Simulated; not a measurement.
# LuAs (Fm-3m): further runs

The runs below take LuAs through relaxation of cell and atoms, with PBEsol.

Program: an electronic-structure code. These are calculated values, not measurements. Logs are shortened: lines on timing, memory, paths and dates and some standing lists are left out, and cuts for length are marked.

## (1) The structure

Symmetry: Fm-3m, No. 225, cubic system. Conventional cell: a = 5.676 Å, b = 5.676 Å, c = 5.676 Å, α = 90.00°, β = 90.00°, γ = 90.00°. Around Lu (site symmetry m-3m) lie 6 As at 2.84 Å. Around As (site symmetry m-3m) lie 6 Lu at 2.84 Å.

The cell is a database's computed one.

## (2) Relaxation of cell and atoms, PBEsol

Contents of input.yaml:

```yaml
crystal:
  lattice:
    - [0.0, 2.838190747, 2.838190747]
    - [2.838190747, 0.0, 2.838190747]
    - [2.838190747, 2.838190747, 0.0]
  atoms:
    - { symbol: Lu, position: [0.5, 0.5, 0.5] }
    - { symbol: As, position: [0.0, 0.0, 0.0] }
kpoints:
  mp_grid: { grid: [8, 8, 8] }
scf:
  occupations: { method: fermi_dirac, width: 0.05 }
hamiltonian:
  xc: pbesol
  pseudopotentials: { kind: all_electron, lapw: { basis_error: 0.001 } }
output:
  forces: true
  stress: true
relax:
  f_tol: 0.005
  max_steps: 60
  cell: {}
```

Potentials or basis: all-electron LAPW, scalar-relativistic.

Run with:

```bash
$ dft run input.yaml --threads 1 --pin off --max-ram 3072MiB --backend cpu --events-out ev --progress --plain --runs-dir out
```

Output:

```text
Warning: RAYON_NUM_THREADS=1 ignored (pool sized by the plan → 1); use --threads N
The last accepted step is kept in <dir> (removed where the run ends without a failure and the disk answers)
LAPW: plane waves up to 8.336 Å⁻¹, error target 1.0e-3 eV per atom; small_component_spin mean_spin; As in spheres of 1.298 Å, 23 of its electrons in bands, Dirac shells []; Lu in spheres of 1.455 Å, 41 of its electrons in bands, Dirac shells [] (how accurate: hamiltonian.pseudopotentials.lapw.basis_error, Limitations)
Engine: dft, x86_64-unknown-linux-gnu
Pseudopotentials: kind: all_electron
Pseudopotential: Lu, LAPW, valence charge 41, lapw/all_electron/scalar/gaussian/Lu, Koelling and Harmon's equation, gaussian nucleus
Pseudopotential: As, LAPW, valence charge 23, lapw/all_electron/scalar/gaussian/As, Koelling and Harmon's equation, gaussian nucleus
Functional definition: PBEsol
  exchange = pbesol_x
  correlation = pbesol_c
Crystal: 2 atoms, lattice volume = 45.725 Å³
Basis set: ecut = 264.76284057739053 eV, 459 PW (Γ), exchange–correlation at level 2
Bands: 39, of which v1, the nominal top of the filled ones, is band 32 counted from 1 (31 counted from 0)
Symmetry: 48 space group operations
Space group: Fm-3m (ITA 225), of the structure as read, at distance tolerance 3.6e-5 Å
k-points: 29 of 512
Non-local potential: Lu, projectors of the file, none
Non-local potential: As, projectors of the file, none
Initial density: superposition of atomic densities (chi_scale 0.1, normalization cell, long waves kept (reshape's long-wave potential 0.00 eV rms))
Initial wavefunctions: plane waves of lowest kinetic energy (no species holds an atomic orbital)
Functional: x = pbesol(κ = 0.804, μ = 0.12345679012345678), c = pbesol(β = 0.046)
iter 1 solved again at ethr=1.65e-3 eV; its pass at ethr=1.00e-1 eV (dr2=1.06e0 eV) is discarded
SCF iter   1: F=—  HF=-457606.249559 eV  |F-HF|=—  |Δ(HF+E_count)|=         —  Δρ=3.36e-2  dr2=1.06e0  ethr=1.65e-3  ⟨swp⟩=2.0  Hψ=6847  notcnv=0
preconditioner: auto → none  [insulator: Δε(μ)=0.228 eV  Ē_g=13.941 eV  σ=0.050 eV  W_gap=0.80  n_scr=14 (ndim 8)  ℏωp=29.1 eV  f_vac=0.012  D(μ)=0.11/eV (n_scr^D=0)  ε∞_Penn≈5.3]
iter 2 solved again at ethr=2.73e-5 eV; its pass at ethr=1.65e-3 eV (dr2=1.75e-2 eV) is discarded
SCF iter   2: F=—  HF=-457605.977522 eV  |F-HF|=—  |Δ(HF+E_count)|=   2.72e-1  Δρ=7.67e-3  dr2=1.75e-2  ethr=2.73e-5  ⟨swp⟩=2.0  Hψ=5783  notcnv=0
SCF iter   3: F=—  HF=-457605.900705 eV  |F-HF|=—  |Δ(HF+E_count)|=   7.68e-2  Δρ=5.61e-3  dr2=1.80e-2  ethr=2.73e-5  ⟨swp⟩=3.0  Hψ=3750  notcnv=0
SCF iter   4: F=—  HF=-457605.889244 eV  |F-HF|=—  |Δ(HF+E_count)|=         —  Δρ=3.10e-3  dr2=5.44e-3  ethr=2.73e-5  ⟨swp⟩=2.0  Hψ=3365  notcnv=0
the basis was enlarged: its passes take 101.4 KiB over the memory plan, 1 of 1 planned eigensolver slots
SCF iter   5: F=—  HF=-457605.889419 eV  |F-HF|=—  |Δ(HF+E_count)|=   1.75e-4  Δρ=6.77e-4  dr2=1.61e-4  ethr=8.50e-6  ⟨swp⟩=2.0  Hψ=3364  notcnv=0
SCF iter   6: F=—  HF=-457605.889376 eV  |F-HF|=—  |Δ(HF+E_count)|=   4.29e-5  Δρ=1.09e-4  dr2=3.25e-6  ethr=2.52e-7  ⟨swp⟩=2.0  Hψ=3365  notcnv=0
SCF iter   7: F=—  HF=-457605.889378 eV  |F-HF|=—  |Δ(HF+E_count)|=   1.98e-6  Δρ=9.38e-6  dr2=2.45e-8  ethr=5.08e-9  ⟨swp⟩=2.3  Hψ=3374  notcnv=0
SCF iter   8: F=-457605.889378 eV  HF=-457605.889378 eV  |F-HF|=5.24e-10  |Δ(HF+E_count)|=   3.09e-8  Δρ=1.88e-6  dr2=1.48e-9  ethr=3.82e-11  ⟨swp⟩=3.0  Hψ=3447  notcnv=0
SCF 1 converged in 8 iterations: F = -457605.889378 eV  dr2 = 1.48e-9
relax step   1: F+E_penalty+E_count = -457605.88937818 eV  Δ(F+E_penalty+E_count) = +0.000e0 eV  max|allowed force component| = 4.191e-30 eV/Å  Δτ_max = 0.0000 Å  P = -2.796 GPa  Ω = 45.725 Å³  (8 SCF iters, accepted)
Crystal: 2 atoms, lattice volume = 42.450 Å³
Basis set: ecut = 278.21315891545703 eV, 459 PW (Γ), exchange–correlation at level 2
Initial density: handed on by an earlier stage of this run
Initial wavefunctions: those handed on with the density
iter 1 solved again at ethr=1.10e-5 eV; its pass at ethr=1.00e-1 eV (dr2=7.07e-3 eV) is discarded
SCF iter   1: F=—  HF=-457605.887395 eV  |F-HF|=—  |Δ(HF+E_count)|=         —  Δρ=2.83e-3  dr2=6.92e-3  ethr=1.10e-5  ⟨swp⟩=3.7  Hψ=5763  notcnv=0
preconditioner: auto → Kerker (q_TF=auto, 2.922 Å⁻¹)  [metal: Δε(μ)=0.139 eV  Ē_g=21.432 eV  σ=0.050 eV  W_gap=0.46  n_scr=14 (ndim 8)  ℏωp=35.1 eV  f_vac=0.038  D(μ)=0.33/eV (n_scr^D=0)]
SCF iter   2: F=—  HF=-457605.885042 eV  |F-HF|=—  |Δ(HF+E_count)|=   2.35e-3  Δρ=1.71e-3  dr2=2.64e-3  ethr=1.08e-5  ⟨swp⟩=2.0  Hψ=3353  notcnv=0
SCF iter   3: F=—  HF=-457605.884661 eV  |F-HF|=—  |Δ(HF+E_count)|=   3.82e-4  Δρ=7.92e-4  dr2=5.91e-4  ethr=4.13e-6  ⟨swp⟩=2.0  Hψ=3356  notcnv=0
SCF iter   4: F=—  HF=-457605.884075 eV  |F-HF|=—  |Δ(HF+E_count)|=   5.86e-4  Δρ=7.48e-4  dr2=5.23e-4  ethr=9.23e-7  ⟨swp⟩=2.0  Hψ=3356  notcnv=0
iter 5 solved again at ethr=5.01e-8 eV; its pass at ethr=8.17e-7 eV (dr2=3.21e-5 eV) is discarded
SCF iter   5: F=—  HF=-457605.884040 eV  |F-HF|=—  |Δ(HF+E_count)|=   3.49e-5  Δρ=2.13e-4  dr2=3.20e-5  ethr=5.01e-8  ⟨swp⟩=2.0  Hψ=5561  notcnv=0
SCF iter   6: F=—  HF=-457605.884006 eV  |F-HF|=—  |Δ(HF+E_count)|=   3.38e-5  Δρ=9.84e-5  dr2=5.37e-6  ethr=5.01e-8  ⟨swp⟩=2.0  Hψ=3356  notcnv=0
SCF iter   7: F=—  HF=-457605.884007 eV  |F-HF|=—  |Δ(HF+E_count)|=   5.96e-7  Δρ=3.42e-5  dr2=7.69e-7  ethr=8.40e-9  ⟨swp⟩=2.0  Hψ=3356  notcnv=0
SCF iter   8: F=-457605.884006 eV  HF=-457605.884006 eV  |F-HF|=3.91e-8  |Δ(HF+E_count)|=   1.32e-7  Δρ=1.03e-5  dr2=7.74e-8  ethr=1.20e-9  ⟨swp⟩=2.0  Hψ=3356  notcnv=0
SCF 2 converged in 8 iterations: F = -457605.884006 eV  dr2 = 7.74e-8
relax step   2: F+E_penalty+E_count = -457605.88400633 eV  Δ(F+E_penalty+E_count) = +5.372e-3 eV  max|allowed force component| = 1.939e-30 eV/Å  Δτ_max = 0.0000 Å  P = +3.712 GPa  Ω = 42.450 Å³  (8 SCF iters, rejected (line search))
Crystal: 2 atoms, lattice volume = 44.258 Å³
Basis set: ecut = 270.5820324106804 eV, 459 PW (Γ), exchange–correlation at level 2
iter 1 solved again at ethr=3.30e-6 eV; its pass at ethr=1.00e-1 eV (dr2=2.11e-3 eV) is discarded
SCF iter   1: F=—  HF=-457605.904322 eV  |F-HF|=—  |Δ(HF+E_count)|=         —  Δρ=1.52e-3  dr2=2.13e-3  ethr=3.30e-6  ⟨swp⟩=3.1  Hψ=5706  notcnv=0
preconditioner: auto → none  [insulator: Δε(μ)=0.318 eV  Ē_g=21.320 eV  σ=0.050 eV  W_gap=0.57  n_scr=14 (ndim 8)  ℏωp=34.4 eV  f_vac=0.050  D(μ)=0.30/eV (n_scr^D=0)  ε∞_Penn≈3.6]
iter 2 solved again at ethr=1.05e-7 eV; its pass at ethr=3.30e-6 eV (dr2=6.69e-5 eV) is discarded
SCF iter   2: F=—  HF=-457605.903352 eV  |F-HF|=—  |Δ(HF+E_count)|=   9.69e-4  Δρ=3.33e-4  dr2=6.71e-5  ethr=1.05e-7  ⟨swp⟩=2.0  Hψ=5654  notcnv=0
SCF iter   3: F=—  HF=-457605.903287 eV  |F-HF|=—  |Δ(HF+E_count)|=   6.51e-5  Δρ=1.36e-4  dr2=1.13e-5  ethr=1.05e-7  ⟨swp⟩=2.0  Hψ=3362  notcnv=0
SCF iter   4: F=—  HF=-457605.903285 eV  |F-HF|=—  |Δ(HF+E_count)|=   2.04e-6  Δρ=7.29e-5  dr2=3.83e-6  ethr=1.77e-8  ⟨swp⟩=2.0  Hψ=3362  notcnv=0
SCF iter   5: F=—  HF=-457605.903280 eV  |F-HF|=—  |Δ(HF+E_count)|=   5.17e-6  Δρ=1.94e-5  dr2=1.44e-7  ethr=5.99e-9  ⟨swp⟩=2.0  Hψ=3362  notcnv=0
SCF iter   6: F=-457605.903280 eV  HF=-457605.903280 eV  |F-HF|=5.12e-9  |Δ(HF+E_count)|=   2.02e-8  Δρ=6.51e-6  dr2=9.45e-9  ethr=2.25e-10  ⟨swp⟩=2.0  Hψ=3362  notcnv=0
SCF 3 converged in 6 iterations: F = -457605.903280 eV  dr2 = 9.45e-9
relax step   3: F+E_penalty+E_count = -457605.90327991 eV  Δ(F+E_penalty+E_count) = -1.390e-2 eV  max|allowed force component| = 2.860e-30 eV/Å  Δτ_max = 0.0000 Å  P = -0.169 GPa  Ω = 44.258 Å³  (6 SCF iters, accepted)
Crystal: 2 atoms, lattice volume = 44.167 Å³
Basis set: ecut = 270.954772588129 eV, 459 PW (Γ), exchange–correlation at level 2
iter 1 solved again at ethr=7.55e-9 eV; its pass at ethr=1.00e-1 eV (dr2=4.83e-6 eV) is discarded
SCF iter   1: F=—  HF=-457605.903328 eV  |F-HF|=—  |Δ(HF+E_count)|=         —  Δρ=7.55e-5  dr2=5.27e-6  ethr=7.55e-9  ⟨swp⟩=4.1  Hψ=5799  notcnv=0
preconditioner: auto → none  [insulator: Δε(μ)=0.285 eV  Ē_g=21.308 eV  σ=0.050 eV  W_gap=0.56  n_scr=14 (ndim 8)  ℏωp=34.4 eV  f_vac=0.050  D(μ)=0.30/eV (n_scr^D=0)  ε∞_Penn≈3.6]
iter 2 solved again at ethr=2.60e-10 eV; its pass at ethr=7.55e-9 eV (dr2=1.67e-7 eV) is discarded
SCF iter   2: F=—  HF=-457605.903326 eV  |F-HF|=—  |Δ(HF+E_count)|=   2.54e-6  Δρ=1.58e-5  dr2=1.67e-7  ethr=2.60e-10  ⟨swp⟩=2.0  Hψ=5654  notcnv=0
SCF iter   3: F=-457605.903326 eV  HF=-457605.903326 eV  |F-HF|=2.93e-8  |Δ(HF+E_count)|=   1.46e-7  Δρ=6.06e-6  dr2=2.63e-8  ethr=2.60e-10  ⟨swp⟩=2.0  Hψ=3362  notcnv=0
SCF 4 converged in 3 iterations: F = -457605.903326 eV  dr2 = 2.63e-8
relax step   4: F+E_penalty+E_count = -457605.90332565 eV  Δ(F+E_penalty+E_count) = -4.573e-5 eV  max|allowed force component| = 1.808e-30 eV/Å  Δτ_max = 0.0000 Å  P = +0.008 GPa  Ω = 44.167 Å³  (3 SCF iters, accepted)
iter 1 solved again at ethr=4.12e-11 eV; its pass at ethr=1.00e-1 eV (dr2=2.63e-8 eV) is discarded
SCF iter   1: F=—  HF=-457605.903326 eV  |F-HF|=—  |Δ(HF+E_count)|=         —  Δρ=6.06e-6  dr2=2.63e-8  ethr=4.12e-11  ⟨swp⟩=3.1  Hψ=5425  notcnv=0
preconditioner: auto → none  [insulator: Δε(μ)=0.286 eV  Ē_g=21.309 eV  σ=0.050 eV  W_gap=0.56  n_scr=14 (ndim 8)  ℏωp=34.4 eV  f_vac=0.050  D(μ)=0.30/eV (n_scr^D=0)  ε∞_Penn≈3.6]
SCF iter   2: F=-457605.903326 eV  HF=-457605.903326 eV  |F-HF|=7.97e-9  |Δ(HF+E_count)|=   1.92e-9  Δρ=2.86e-6  dr2=5.19e-9  ethr=4.12e-11  ⟨swp⟩=2.0  Hψ=3362  notcnv=0
SCF 5 converged in 2 iterations: F = -457605.903326 eV  dr2 = 5.19e-9
relax step   5: F+E_penalty+E_count = -457605.90332555 eV  Δ(F+E_penalty+E_count) = +9.319e-8 eV  max|allowed force component| = 2.104e-30 eV/Å  Δτ_max = 0.0000 Å  P = +0.009 GPa  Ω = 44.167 Å³  stress off target by 8.74e-3 GPa  SCF on the basis re-selected at this cell (its energy is not comparable with the rows above)  (2 SCF iters)
basis re-selected at this cell: Δ(F+E_penalty+E_count) = +9.319e-8 eV, ΔP = +0.000 GPa vs the last step (what re-selecting the basis moved, after the strain that the cell walked since its last selection, with what the two solves' SCF thresholds leave and, on support functions, any second-order correction that the steps lacked; it is no measure of the basis error at this ecutwfc). This SCF's stress stands 8.74e-3 GPa from its target on what of the cell is left free (relax.cell.stress_tol is 5.00e-2 GPa) and its largest allowed force component is 2.10e-30 eV/Å (relax.f_tol is 5.00e-3 eV/Å): within both
SCF converged after 2 iterations
Free energy (F): -457605.903326 eV
Harris-Foulkes:  -457605.903326 eV  (|F-HF|=7.97e-9)
Internal energy: -457605.901006 eV  (E = F + TS)
E sigma→0 (E₀):  -457605.902166 eV
Entropy (-TS):   -0.002320 eV (-1.160 meV/atom)
Fermi energy:    15.014860 eV
--- Per-component energies (eV) ---
  E_band       = -4863.947044
  E_kinetic    = 502185.661121
  E_xc         = -10327.655810
  E_electrostatic = -949463.906317  (all electrons and nuclei)
  E_smearing   = -0.002320  (= −TS)
  E_closure    = 0.000000  (closes the sum)
  E_atoms      = -457592.940040  (free atoms, spherical and without spin; not in F)
  Σ components = -457605.903326   (vs F -457605.903326, Δ=0.00e0)
  Basis errors (estimates in eV, not in F): energy 3.5e-4 per atom: plane waves 3.3e-4 (1.8e-4 summed), levels above the bands 3.3e-73, relativity 2.0e-8, radial functions 2.5e-5, core shells 4.7e-8; eigenvalues (radial functions only) 1.0e-6; not estimated: angular momenta, meshes, grids; target (lapw.basis_error) 1.0e-3; muffin-tin radii As 1.283 Å, Lu 1.439 Å
--- Forces (eV/Å), atoms counted from 1 ---
  atom   1  Lu     0.00000000    -0.00000000    -0.00000000
  atom   2  As    -0.00000000     0.00000000    -0.00000000
  max |Σ_I F_I| component: 1.58e-30 eV/Å
--- Stress (GPa, compression-positive) ---
        0.008743      -0.000000      -0.000000
       -0.000000       0.008743      -0.000000
       -0.000000      -0.000000       0.008743
  P = ⅓ Tr σ = 0.0087 GPa (0.087 kbar)
--- Relaxed structure (4 steps of the walk, 3 accepted, 1 SCFs on fresh bases) ---
  F+E_penalty+E_count = -457605.90332555 eV   max|allowed force component| = 2.104e-30 eV/Å   (the final SCF, on the basis selected at the relaxed cell)
  cell:  # Å, volume = 44.1667 Å³
    - [5.85967783782993e-34, 2.8055737744191496, 2.8055737744191496]
    - [2.8055737744191496, -7.643058049343384e-35, 2.8055737744191496]
    - [2.8055737744191496, 2.8055737744191496, 3.0572232197373547e-34]
  atoms:
    - { symbol: Lu, position: [0.49999999999999994, 0.49999999999999994, 0.49999999999999994] }
    - { symbol: As, position: [-9.392030258535508e-48, 8.970142268312522e-48, 1.1280481262390775e-47] }
```

Wall time 32 s (1 thread of AMD EPYC 7R43 (Zen 3), shared host); peak memory 0.38 GiB.

Results:

```yaml
Free_energy: -457605.9033 eV
Relaxed_volume: 22.08 Å³/atom
Relaxed_cell: a = 3.968 Å, b = 3.968 Å, c = 3.968 Å, α = 60.00°, β = 60.00°, γ = 60.00°
Space_group_after_relaxing_to_0.05_Å: Fm-3m (No. 225)
Energy_gained_by_relaxing: 7.0 meV/atom
Ionic_steps: 4
Pressure_after_relaxing: 0.0 GPa
```

Step by step:
```csv
step,energy change (eV),largest force (eV/Å),volume (Å³)
1,0.0000,0.0000,45.73
2,-0.0139,0.0000,44.26
3,-0.0139,0.0000,44.17
4,-0.0139,0.0000,44.17
```

Final structure:
```
Lu As
1.0
     0.00000    2.80557    2.80557
     2.80557    0.00000    2.80557
     2.80557    2.80557    0.00000
Lu As
1 1
Direct
  0.50000 0.50000 0.50000
  0.00000 0.00000 0.00000
```

Spin-orbit coupling is left out, which matters for the levels of Lu.

[end of part 1 of 2]
